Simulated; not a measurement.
Input and command of a calculation (plane waves; scalar-relativistic PAW potentials unless the input names others):

```yaml
crystal:
  lattice:
    - [3.1877847377, 0.0, 0.0]
    - [-1.5938923688, 2.7607025646, 0.0]
    - [0.0, 0.0, 37.833540219]
  atoms:
    - { symbol: W, position: [0.6666666667, 0.3333333333, 0.4025085247] }
    - { symbol: W, position: [0.6666666667, 0.3333333333, 0.7928586572] }
    - { symbol: W, position: [0.3333333333, 0.6666666667, 0.2071413428] }
    - { symbol: W, position: [0.3333333333, 0.6666666667, 0.5974914753] }
    - { symbol: S, position: [0.6666666667, 0.3333333333, 0.1656152177] }
    - { symbol: S, position: [0.6666666667, 0.3333333333, 0.5559653332] }
    - { symbol: S, position: [0.3333333333, 0.6666666667, 0.360982366] }
    - { symbol: S, position: [0.3333333333, 0.6666666667, 0.7513310703] }
    - { symbol: S, position: [0.6666666667, 0.3333333333, 0.2486689297] }
    - { symbol: S, position: [0.6666666667, 0.3333333333, 0.639017634] }
    - { symbol: S, position: [0.3333333333, 0.6666666667, 0.4440346668] }
    - { symbol: S, position: [0.3333333333, 0.6666666667, 0.8343847823] }
basis:
  ecutwfc: 420
kpoints:
  mp_grid: { grid: [12, 12, 1] }
hamiltonian:
  xc: pbe
scf:
  occupations: { method: fixed }
  max_iter: 60
output:
  forces: true
  eigenvalues: true
  stress: true
```

```bash
dft run input.yaml --threads 1 --pin off --max-ram 2560MiB --backend cpu --events-out ev --progress --plain --runs-dir out
```

Abridged log:
```
Pseudopotentials: kind: paw
Pseudopotential: W, paw, valence charge 14, recommended cutoff 420 eV (normal)
Pseudopotential: S, paw, valence charge 6, recommended cutoff 420 eV (normal)
Functional definition: PBE
Crystal: 12 atoms, lattice volume = 332.955 Å³
Basis set: ecut = 420 eV, 6559 PW (Γ), exchange–correlation on 48×48×512 points (8 copies of the dense FFT grid, shifted against one another)
Bands: 64, of which v1, the nominal top of the filled ones, is band 52 counted from 1 (51 counted from 0)
Symmetry: 12 space group operations
Space group: P-3m1 (ITA 164), of the structure as read, at distance tolerance 6.9e-5 Å
k-points: 19 of 144
Initial density: superposition of atomic densities (neutral atoms: chi_scale 0, normalization atom), corrected by the library's trained network
Initial wavefunctions: pseudopotential atomic-orbital guess
Functional: x = pbe(κ = 0.804, μ = 0.21951497), c = pbe(β = 0.06672455)
SCF iter   1: F=—  HF=-48765.749897 eV  |F-HF|=—  |Δ(HF+E_count)|=         —  Δρ=4.70e-3  dr2=1.14e-1  ethr=1.77e-3  ⟨swp⟩=5.7  Hψ=4889  notcnv=0  defer=146
SCF iter   2: F=—  HF=-48765.752142 eV  |F-HF|=—  |Δ(HF+E_count)|=   2.25e-3  Δρ=2.43e-3  dr2=1.09e-2  ethr=1.10e-4  ⟨swp⟩=2.6  Hψ=2054  notcnv=0  defer=171
SCF iter   3: F=—  HF=-48765.758331 eV  |F-HF|=—  |Δ(HF+E_count)|=   6.19e-3  Δρ=1.28e-3  dr2=3.33e-3  ethr=1.05e-5  ⟨swp⟩=2.1  Hψ=1766  notcnv=0  defer=188
SCF iter   4: F=—  HF=-48765.761464 eV  |F-HF|=—  |Δ(HF+E_count)|=   3.13e-3  Δρ=1.45e-4  dr2=1.45e-4  ethr=3.21e-6  ⟨swp⟩=2.1  Hψ=1800  notcnv=0  defer=182
SCF iter   5: F=—  HF=-48765.761464 eV  |F-HF|=—  |Δ(HF+E_count)|=   6.23e-7  Δρ=6.99e-5  dr2=9.07e-5  ethr=1.40e-7  ⟨swp⟩=3.1  Hψ=2424  notcnv=0  defer=165
SCF iter   6: F=—  HF=-48765.761322 eV  |F-HF|=—  |Δ(HF+E_count)|=   1.42e-4  Δρ=3.43e-5  dr2=1.33e-5  ethr=8.72e-8  ⟨swp⟩=2.0  Hψ=1513  notcnv=0  defer=140
SCF iter   7: F=—  HF=-48765.761321 eV  |F-HF|=—  |Δ(HF+E_count)|=   5.12e-7  Δρ=1.25e-5  dr2=8.32e-7  ethr=1.28e-8  ⟨swp⟩=2.0  Hψ=1586  notcnv=0  defer=140
SCF iter   8: F=-48765.761321 eV  HF=-48765.761321 eV  |F-HF|=3.71e-9  |Δ(HF+E_count)|=   2.05e-7  Δρ=2.51e-6  dr2=3.10e-8  ethr=9.62e-11  ⟨swp⟩=13.3  Hψ=7558  notcnv=0
SCF 1 converged in 8 iterations: F = -48765.761321 eV  dr2 = 3.10e-8
SCF converged after 8 iterations
Free energy (F): -48765.761321 eV
Harris-Foulkes:  -48765.761321 eV  (|F-HF|=3.71e-9)
Internal energy: -48765.761321 eV  (E = F + TS)
E sigma→0 (E₀):  -48765.761321 eV
Fermi energy:    5.188319 eV
--- Forces (eV/Å), atoms counted from 1 ---
  atom   1  W      0.00000000     0.00000000    -0.00008361
  atom   2  W      0.00000000     0.00000000     0.00062982
  atom   3  W      0.00000000     0.00000000    -0.00062982
  atom   4  W      0.00000000     0.00000000     0.00008361
  atom   5  S      0.00000000     0.00000000     0.00106928
  atom   6  S      0.00000000     0.00000000     0.00043903
  atom   7  S      0.00000000     0.00000000     0.00031214
  atom   8  S      0.00000000     0.00000000     0.00115244
  atom   9  S      0.00000000     0.00000000    -0.00115244
  atom  10  S      0.00000000     0.00000000    -0.00031214
  atom  11  S      0.00000000     0.00000000    -0.00043903
  atom  12  S      0.00000000     0.00000000    -0.00106928
--- Stress (GPa, compression-positive) ---
       -0.007500       0.000000       0.000000
        0.000000      -0.007500       0.000000
        0.000000       0.000000       0.004098
  P = ⅓ Tr σ = -0.0036 GPa (-0.036 kbar)
```

One setting here is unusual or wrong in general: fixed occupations typed without regard to the gap (scf.occupations: {"method": "gaussian", "width": 0.02} → {"method": "fixed"}). For this cell it did little harm to the result: the run converged in 8 SCF iterations with an energy at zero smearing within 0.01 meV/atom of the reference's, pressure 0.00 GPa, largest force 0.001 eV/Å, gap on the mesh 1.65 eV. A reference run on usual settings, whose relaxation ended at this geometry, converged, and the end of its own relaxation has pressure 0.00 GPa, largest force 0.001 eV/Å, gap on the mesh 1.65 eV.

Time: 29 s on 1 thread of Arm Neoverse V1 (shared host), peak memory 0.65 GiB.